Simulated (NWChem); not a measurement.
**One shape, several levels: C5H6 (cyclopentadiene)**

Wanted: a comparison of 6 runs (HF/6-31G*, revPBE/6-31G*, BLYP/6-31G*, SVWN5/6-31G*, MP2/6-31G*, CCSD/6-31G*) of C5H6 (cyclopentadiene). 

The results are computed with NWChem 7.3.0.

1 further run of the same task is left out (set aside as unsound or not needed).

**What is known from experiment.**

For the adiabatic first ionization energy of gaseous cyclopentadiene, mass-selected threshold photoelectron spectroscopy gives $8.57\ \mathrm{eV}$, read from the strong transition that dominates the spectrum at $m/z = 66$; the molecule was a pyrolysis product in an argon-seeded beam [2]. That study finds good agreement with the known adiabatic value and assigns the ionic ground state to removal of an electron from the $1a_2$ $\pi$ orbital [2]. A reference work lists $8.56\ \mathrm{eV}$ [1].

The total electric dipole moment is given in reference works as $0.419\ \mathrm{D}$ [4] and $0.42\ \mathrm{D}$ [3], which are the same value to two figures. By symmetry it lies along the twofold axis.

A compiled structure from microwave spectroscopy, dating from 1965, has $\mathrm{C{=}C}$ double bonds of $1.342\ \text{Å}$, a single bond of $1.469\ \text{Å}$ between them, and bonds of $1.509\ \text{Å}$ to the $\mathrm{CH_2}$ carbon, where the ring angle is $102.8^\circ$ [5]. Zero-point motion tends to make bond lengths derived from rotational spectra longer than equilibrium ones, by a few thousandths of an ångström.

The electron affinity, compiled from work of 1984, is $-1.05\ \mathrm{eV}$ and refers to an unbound anion [1]. It is the least direct value to compare, because an ordinary bound-state calculation with very diffuse functions tends towards the neutral molecule and a free electron.

Sources

[1] a printed reference work, on ionization energies and electron affinities of organic molecules
[2] "Decomposition of Picolyl Radicals at High Temperature: A Mass Selective Threshold Photoelectron Spectroscopy Study" (2019, doi:10.1002/chem.201903937)
[3] a printed reference work, on calculated versus experimental dipole moments of hydrocarbons
[4] a printed reference work, on electric dipole moments of organic molecules
[5] a printed reference work, on microwave structures of aromatic five-membered ring molecules

This is context; the session makes no direct comparison.

### Step 1. The molecule

C5H6 has 11 atoms, charge 0, and is taken as a singlet. SMILES: `C1=CCC=C1`. One bond was lengthened or shortened from a relaxed shape.

Bond lengths: C1–C2 1.342 Å, C2–C3 1.493 Å, C3–C4 1.493 Å, C1–C5 1.460 Å, C4–C5 1.342 Å, C1–H6 1.082 Å, C2–H7 1.081 Å, C3–H8 1.098 Å, C3–H9 1.098 Å, C4–H10 1.081 Å, C5–H11 1.245 Å. Some angles: C1–C2–C3 109.1°, C2–C1–C5 109.2°, C2–C3–C4 103.4°, C3–C4–C5 109.1°, C1–C5–C4 109.2°, C1–C2–H7 126.8°, C3–C2–H7 124.1°, C2–C1–H6 126.1°, C5–C1–H6 124.7°, C2–C3–H8 112.0°.

### Step 2. A single-point energy at HF/6-31G(d) (spherical functions) (run 1)

Input file calc.nw:

```
start calc
title "C5H6"
memory 2200 mb
geometry noautosym nocenter noautoz
  C       -1.175422       0.394790      -0.096830
  C       -0.712522      -0.025410       1.090770
  C        0.711478      -0.445610       0.938170
  C        0.991378      -0.202810      -0.507630
  C       -0.113922       0.284590      -1.092430
  H       -2.174022       0.759890      -0.299530
  H       -1.259822      -0.064410       2.022470
  H        0.860978      -1.497710       1.214370
  H        1.381578       0.132290       1.588370
  H        1.943078      -0.398010      -0.982230
  H       -0.232600       0.597500      -2.291400
end
basis spherical bse
  * library 6-31G*
end
scf
  thresh 1e-08
  maxiter 80
end
task scf energy
```

The run is started by

```bash
$ nwchem calc.nw > calc.out
```

The log of the run:

```text
[...]
  functions       =    82
[...]
  wavefunction    = RHF
[...]
         Total SCF energy =   -192.774451486829
      One-electron energy =   -569.662015414504
      Two-electron energy =    220.141799681717
 Nuclear repulsion energy =    156.745764245958
        Time for solution =     10.5s
[...]
```

Wall time 11 s (1 thread of Intel Xeon Platinum 8488C (Sapphire Rapids), shared host); peak memory 0.1 GiB.

### Step 3. A single-point energy at revPBE/6-31G(d) (spherical functions) (run 2)

Input file geom.nw:

```
start geom
memory 2200 mb
geometry units angstroms noautosym nocenter noautoz
  C     -1.175422     0.394790    -0.096830
  C     -0.712522    -0.025410     1.090770
  C      0.711478    -0.445610     0.938170
  C      0.991378    -0.202810    -0.507630
  C     -0.113922     0.284590    -1.092430
  H     -2.174022     0.759890    -0.299530
  H     -1.259822    -0.064410     2.022470
  H      0.860978    -1.497710     1.214370
  H      1.381578     0.132290     1.588370
  H      1.943078    -0.398010    -0.982230
  H     -0.232600     0.597500    -2.291400
end
basis spherical bse
  * library 6-31G*
end
dft
  xc revpbe cpbe96
  grid xfine
  convergence energy 1e-08
  iterations 100
  mulliken
  print low
end
task dft
```

The run is started by

```bash
$ nwchem geom.nw > geom.out
```

The log of the run:

```text
[...]
 d= 0,ls=0.0,diis     1   -193.9852043336 -3.51D+02  8.72D-03  3.94D-01     4.6
[...]
 d= 0,ls=0.0,diis    10   -194.0301616165 -6.23D-09  2.24D-07  1.72D-10    41.8
         Total DFT energy =     -194.030161616459
      One electron energy =     -570.377758803677
           Coulomb energy =      248.894306797076
    Exchange-Corr. energy =      -29.292473855815
 Nuclear repulsion energy =      156.745764245958
[...]
      Total Density - Mulliken Population Analysis
     ---------------------------------------------
    Atom       Charge   Shell Charges
 -----------   ------   -------------------------------------------------------
    1 C    6     6.12   2.00  0.69  2.06  0.52  0.82  0.04
    2 C    6     6.14   2.00  0.69  2.06  0.53  0.83  0.03
    3 C    6     6.38   2.00  0.67  2.13  0.60  0.94  0.04
    4 C    6     6.14   2.00  0.69  2.06  0.54  0.83  0.03
    5 C    6     6.11   2.00  0.69  2.00  0.52  0.86  0.03
    6 H    1     0.87   0.54  0.33
    7 H    1     0.86   0.53  0.33
    8 H    1     0.81   0.52  0.29
    9 H    1     0.81   0.52  0.29
   10 H    1     0.86   0.53  0.33
[...]
```

Run time: 42 s. Hardware: 1 thread of Intel Xeon Platinum 8488C (Sapphire Rapids), shared host; peak memory 0.15 GiB.

Run 3 isn't shown in full; the table further down has it.

### Step 4. A single-point energy at SVWN5/6-31G(d) (spherical functions) (run 4)

Input file c5h6.nw:

```
start c5h6
title "C5H6"
memory 2200 mb

geometry units atomic noautosym nocenter noautoz
  C   -2.22122566   0.74604498  -0.18298218
  C   -1.34647144  -0.04801794   2.06125656
  C    1.34449856  -0.84208086   1.77288436
  C    1.87343291  -0.38325536  -0.95928167
  C   -0.21528138   0.53779716  -2.06439351
  H   -4.10830617   1.43598398  -0.56602967
  H   -2.38071855  -0.12171726   3.82191440
  H    1.62701262  -2.83026171   2.29482671
  H    2.61080404   0.24999187   3.00158428
  H    3.67188526  -0.75212989  -1.85614569
  H   -0.43955030   1.12911136  -4.33011844
end

basis spherical bse
  * library 6-31G*
end

dft
  xc slater vwn_5
  grid xfine
  convergence energy 1e-08
  maxiter 100
  mulliken
end

task dft energy
```

The run is started by

```bash
$ nwchem c5h6.nw > c5h6.out
```

The log of the run:

```text
[...]
          Wavefunction type:  closed shell.
          No. of atoms     :    11
          No. of electrons :    36
[...]
          Charge           :     0
          Spin multiplicity:     1
[...]
          AO basis - number of functions:    82
[...]
              XC Information
              --------------
                        Slater Exchange Functional  1.000 local
                      VWN V Correlation Functional  1.000 local
[...]
 d= 0,ls=0.0,diis     1   -192.2163412075 -3.49D+02  1.08D-02  6.11D-01     2.5
[...]
 d= 0,ls=0.0,diis    11   -192.2646369869 -4.69D-11  9.90D-08  9.06D-11    19.7
         Total DFT energy =     -192.264636986950
      One electron energy =     -570.427070110074
           Coulomb energy =      248.894868378300
    Exchange-Corr. energy =      -27.478188222331
 Nuclear repulsion energy =      156.745752967155
[...]
      Total Density - Mulliken Population Analysis
     ---------------------------------------------
    Atom       Charge   Shell Charges
 -----------   ------   -------------------------------------------------------
    1 C    6     6.13   2.00  0.68  2.09  0.49  0.84  0.03
    2 C    6     6.15   2.00  0.68  2.08  0.51  0.86  0.03
    3 C    6     6.43   2.00  0.66  2.16  0.59  0.99  0.04
    4 C    6     6.16   2.00  0.68  2.08  0.51  0.86  0.03
    5 C    6     6.11   2.00  0.68  2.03  0.49  0.89  0.03
    6 H    1     0.86   0.51  0.35
    7 H    1     0.85   0.50  0.35
    8 H    1     0.80   0.49  0.31
    9 H    1     0.80   0.49  0.31
   10 H    1     0.85   0.50  0.35
[...]
```

Run time: 20 s. Hardware: 1 thread of Intel Xeon Platinum 8488C (Sapphire Rapids), shared host; peak memory 0.15 GiB.

Run 5 isn't shown in full; the table further down has it.

### Step 5. The energy at CCSD/6-31G(d) (spherical functions) (run 6)

Input file mol.xyz:

```xyz
11
C5H6 ccsd
C     -1.175422     0.394790    -0.096830
C     -0.712522    -0.025410     1.090770
C      0.711478    -0.445610     0.938170
C      0.991378    -0.202810    -0.507630
C     -0.113922     0.284590    -1.092430
H     -2.174022     0.759890    -0.299530
H     -1.259822    -0.064410     2.022470
H      0.860978    -1.497710     1.214370
H      1.381578     0.132290     1.588370
H      1.943078    -0.398010    -0.982230
H     -0.232600     0.597500    -2.291400
```

Input file run.py:

```python
from ase.io import read
from ase.calculators.nwchem import NWChem

molecule = read('mol.xyz')

calc = NWChem(
    label='mol',
    theory='ccsd',
    memory='2200 mb',
    basis='6-31G*',
    basispar='spherical bse',
    scf={'nopen': '0', 'rhf': None, 'thresh': '1e-08', 'maxiter': '80'},
    ccsd={'freeze': 'core 5', 'maxiter': '60'},
    task='energy',
)
molecule.calc = calc

print(f"energy = {molecule.get_potential_energy():.6f} eV")
```

The run is started by

```bash
$ export ASE_NWCHEM_COMMAND="nwchem PREFIX.nwi > PREFIX.nwo"
$ python run.py
```

The log of the run:

```text
energy = -5263.988876 eV
```

The calculator wrote mol.nwi:

```
title "mol"

permanent_dir mol

scratch_dir mol

start mol

geometry units angstrom nocenter noautosym noautoz
  C  -1.1754220000000000e+00 3.9478999999999997e-01 -9.6829999999999999e-02
  C  -7.1252199999999999e-01 -2.5409999999999999e-02 1.0907700000000000e+00
  C  7.1147800000000005e-01 -4.4561000000000001e-01 9.3816999999999995e-01
  C  9.9137799999999998e-01 -2.0280999999999999e-01 -5.0763000000000003e-01
  C  -1.1392200000000000e-01 2.8459000000000001e-01 -1.0924300000000000e+00
  H  -2.1740219999999999e+00 7.5988999999999995e-01 -2.9953000000000002e-01
  H  -1.2598220000000000e+00 -6.4409999999999995e-02 2.0224700000000002e+00
  H  8.6097800000000002e-01 -1.4977100000000001e+00 1.2143699999999999e+00
  H  1.3815780000000000e+00 1.3228999999999999e-01 1.5883700000000001e+00
  H  1.9430780000000001e+00 -3.9800999999999997e-01 -9.8223000000000005e-01
  H  -2.3260000000000000e-01 5.9750000000000003e-01 -2.2913999999999999e+00
end

memory 2200 mb

basis spherical bse noprint
   * library 6-31G*
end

scf
  nopen 0
  rhf
  thresh 1e-08
  maxiter 80
end
ccsd
  freeze core 5
  maxiter 60
end

task ccsd energy
```

mol.nwo:

```text
Northwest Computational Chemistry Package (NWChem) 7.3.0
             --------------------------------------------------------

           Job information
           ---------------

    nwchem branch   = 7.3.0
    use scalapack   = T
    input           = mol.nwi
    prefix          = mol.
    data base       = mol/mol.db
    status          = startup
    nproc           =        1

           Memory information
           ------------------

[... 5 lines left out ...]
    hardfail = no
[... 135 lines left out ...]
         Quadratically convergent ROHF
[... 18 lines left out ...]
      One-electron energy =   -569.662015414526
[... 279 lines left out ...]
 Reference energy:           -192.774451486845862
[... 23 lines left out ...]
  Failed reading restart vector from mol/mol.t2
[... 3 lines left out ...]
             energy      energy      error      ampl     ampl      Block
[... 6 lines left out ...]
                  *************converged*************
[... 16 lines left out ...]
 Total SCS-CCSD energy:                -193.609776604481340
[... 1 line left out ...]
 routine      calls  cpu(0)   cpu-min  cpu-ave  cpu-max   i/o
 aoccsd          1     0.02     0.02     0.02     0.02    0.00
 iterdrv         1     0.02     0.02     0.02     0.02    0.00
 pampt          13     0.14     0.14     0.14     0.14    0.00
[... 9 lines of this table left out ...]
 Total                77.71    77.71    77.71    77.71    0.00

 Task  times  cpu:       91.9s     wall:       91.9s
 Total times  cpu:       91.9s     wall:       91.9s
```

Wall time 93 s (1 thread of Intel Xeon Platinum 8488C (Sapphire Rapids), shared host); peak memory 0.21 GiB.

### Step 6. Overview of the runs

```tsv
run	level	iteration cap	module	energy (Eh)	HOMO energy (eV)	LUMO energy (eV)	HOMO–LUMO gap (eV)	wall time
1	HF/6-31G* (spherical functions)	80	scf	-192.774451	-8.24	3.77	12.01	11 s
2	revPBE/6-31G* (spherical functions)	100	dft	-194.030162	–	–	–	42 s
3	BLYP/6-31G* (spherical functions)	100	dft	-193.979236	-4.75	-0.84	3.91	46 s
4	SVWN5/6-31G* (spherical functions)	100	dft	-192.264637	-5.12	-1.17	3.95	20 s
5	MP2/6-31G* (spherical functions)	80	mp2	-193.405162	-8.24	3.77	12.01	13 s
6	CCSD/6-31G* (spherical functions)	80	ccsd	-193.448025	-8.24	3.77	12.01	93 s
```

### Step 7. What came out

| quantity | value |
| --- | --- |
| run 6: total energy | -193.44802 Eh |
| run 6: HOMO energy (Hartree–Fock orbitals) | -8.24 eV |
| run 6: LUMO energy (Hartree–Fock orbitals) | 3.77 eV |
| run 6: HOMO–LUMO gap (Hartree–Fock orbitals) | 12.01 eV |
| run 6: correlation energy (5 core orbitals frozen) | -673.6 mEh |

In words: Below the HF energy at the same shape and in the same basis (6-31G*): MP2 -630.7 mEh; CCSD -673.6 mEh. Over runs 1, 3, 4 the dipole moment (its size) runs from 0.45 D (HF/6-31G*) to 0.65 D (SVWN5/6-31G*). Over runs 1, 3, 4 the HOMO–LUMO gap runs from 3.91 eV (BLYP/6-31G*) to 12.01 eV (HF/6-31G*). Exact exchange widens orbital gaps. Totals of different functionals can't be ranked against each other. All runs together took 3.8 min, the longest 93 s.
